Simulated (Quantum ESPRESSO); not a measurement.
# Nb3Si: equation of state with LDA

Crystal: Nb3Si.

```
CELL_PARAMETERS angstrom
4.22000 0.00000 0.00000
0.00000 4.22000 0.00000
0.00000 0.00000 4.22000
ATOMIC_POSITIONS crystal
Nb 0.50000 0.50000 0.00000
Nb 0.50000 0.00000 0.50000
Nb 0.00000 0.50000 0.50000
Si 0.00000 0.00000 0.00000
```

```
Program             : Quantum ESPRESSO 7.5
Task                : equation of state
Functional          : LDA
Potentials or basis : GBRV 1.5 LDA
Cutoff              : 612 eV
Density cutoff      : 4898 eV
k mesh              : 6 × 6 × 6
Occupations         : fermi-dirac, width 0.05 eV
Spin                : no spin polarisation
```

```json
{
 "Equilibrium volume": "16.05 Å³/atom (rough: see the caveat)",
 "Bulk modulus": "203 GPa (rough)"
}
```

Energy against volume, from the lowest point:
```
volume (Å³/atom)  energy (meV/atom)
          17.661               0.00
          18.036              40.39
          18.412              86.59
          18.788             138.01
          19.164             193.92
          19.539             253.84
          19.915             317.33
```

All runs of the series together: 2.2 min on 2 threads of Arm Neoverse V1, on a shared host.

Caveat: the minimum lies near or beyond the end of the volumes run.
